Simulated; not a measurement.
Theory: DFT PBE, scalar-relativistic, plane waves, PAW. All cells share a 420 eV cutoff and Γ-centred k meshes spaced at most about 0.3 Å⁻¹ (about 0.25 or finer for metals, 2π included). Spin is collinear.

All energies are static (0 K, no zero-point motion).

Two relaxed structures of NaFeO₂:

A. (parallel moments up to 3.5 μB)

```yaml
crystal:
  lattice:
    - [3.13657, 0.00000, 0.00000]
    - [0.00000, 3.13657, 0.00000]
    - [0.00000, 0.00000, 4.13560]
  atoms:
    - { symbol: Na, position: [0.00000, 0.00000, 0.00000] }
    - { symbol: Fe, position: [0.50000, 0.50000, 0.50000] }
    - { symbol: O, position: [0.50000, 0.50000, 0.00000] }
    - { symbol: O, position: [0.00000, 0.00000, 0.50000] }
```

B. (parallel moments up to 0.9 μB)

```yaml
crystal:
  lattice:
    - [1.46139, 0.84373, 5.25551]
    - [-1.46139, 0.84373, 5.25551]
    - [0.00000, -1.68747, 5.25551]
  atoms:
    - { symbol: Na, position: [0.00000, 0.00000, 0.00000] }
    - { symbol: Fe, position: [0.50000, 0.50000, 0.50000] }
    - { symbol: O, position: [0.23050, 0.23050, 0.23050] }
    - { symbol: O, position: [0.76950, 0.76950, 0.76950] }
```

Question: Which placement of the atoms is lower in energy, and by how much?

Answer: B is lower, by 0.31 eV/atom. The two share one framework of sites and differ in which element sits where. A has Na and Fe ordered on rock salt sites, space group P4/mmm (No. 123), 10.2 Å³/atom and no gap on its mesh; B has Na and Fe ordered on rock salt sites, space group R-3m (No. 166), 9.7 Å³/atom and no gap. Counting O atoms around Fe and Na (those within 1.25 times the shortest such distance or 1.15 times the sum of covalent radii, 1.27 where that leaves under three), A and B both have Na 6, Fe 6. The denser one is the lower, and pressure would at first widen the difference. In A, Na is surrounded by 2 O at 2.07 Å, 4 O at 2.22 Å and 8 Fe at 3.03 Å; Fe has 2 O at 2.07 Å, 4 O at 2.22 Å and 8 Na at 3.03 Å; O on its first site is surrounded by 2 Fe at 2.07 Å and 4 Na at 2.22 Å; 1 more site not described. In B, Na is surrounded by 6 O at 2.34 Å, 6 Na at 2.92 Å and 6 Fe at 3.12 Å; Fe has 6 O at 1.96 Å, 6 Fe at 2.92 Å and 6 Na at 3.12 Å; O has 3 Fe at 1.96 Å and 3 Na at 2.34 Å. Origin: A, invented; B, reached from a cell as deposited in COD. The two hold different spin states, and a Hubbard U can change their order.

In such compounds of Fe a zero gap at this level may well be an artefact, since no Hubbard U is applied. Another magnetic order may lie lower. Cells relaxed within their symmetry can be saddle points.
